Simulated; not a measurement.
All numbers below come from DFT PBE, scalar-relativistic, plane waves, PAW. Settings: cutoff 420 eV, Γ-centred meshes spaced at most about 0.3 Å⁻¹, and about 0.25 Å⁻¹ or finer for metals (2π included), Gaussian smearing. No spin polarisation.

These are static total energies at zero pressure.

Compare these two cells of GeSbTe₃, each relaxed at this level.

A.

```xyz
5
Lattice="2.0775 1.1994 10.4006 -2.0775 1.1994 10.4006 0.0000 -2.3988 10.4006" Properties=species:S:1:pos:R:3 pbc="T T T"
Ge    0.0000    0.0000   18.7157
Sb    0.0000    0.0000   12.3383
Te    0.0000    0.0000   31.1746
Te    0.0000    0.0000   24.5691
Te    0.0000    0.0000    6.8074
```

B.

```xyz
5
Lattice="4.2995 0.0000 0.0000 0.0000 4.2995 0.0000 0.0000 0.0000 9.0591" Properties=species:S:1:pos:R:3 pbc="T T T"
Ge    2.1497    2.1497    6.7360
Sb    0.0000    0.0000    8.7772
Te    2.1497    2.1497    0.6275
Te    0.0000    2.1497    4.4671
Te    2.1497    0.0000    4.4671
```

**Question.** Which is lower in energy, and by how much?

**Answer.** A is lower, by 297 meV/atom. A has Ge and Sb ordered on tetradymite sites, space group R3m (No. 160), 31.1 Å³/atom and no gap on its mesh; B has space group P4mm (No. 99), 33.5 Å³/atom and no gap. Counting all near atoms (for each partner element, those within 1.25 times its shortest distance or 1.15 times the sum of covalent radii, where it is the nearest in units of that sum or under 1.3; a slash parts the counts of unlike sites), A has Ge 6, Sb 6, Te 3/6 and B has Ge 5, Sb 4, Te 5/6. In A, around Ge lie 3 Te at 2.83 Å and 3 Te at 3.16 Å; around Sb lie 6 Te at 3.02–3.10 Å; Te on its first site has 3 Sb at 3.10 Å and 3 Ge at 3.16 Å; 2 more sites not described. In B, around Ge lie 5 Te at 2.95–3.13 Å and 4 Sb at 3.66 Å; around Sb lie 4 Te at 3.17 Å and 4 Ge at 3.66 Å; Te on a site of symmetry 4mm has 1 Ge at 2.95 Å and 4 Sb at 3.17 Å; 1 more site not described. Origin: A, reached from a Materials Project cell; B, invented.

Weakly bound directions are ill-defined at this level, which has no dispersion term (R3m, P4mm), and this can change margins and order among such cells. Spin–orbit coupling, which can matter for Sb and Te, is left out. In R3m, P4mm an odd number of electrons in the primitive cell allows no gap without spin; a larger cell or a magnetic state could open one. Cells relaxed within their symmetry can be saddle points.
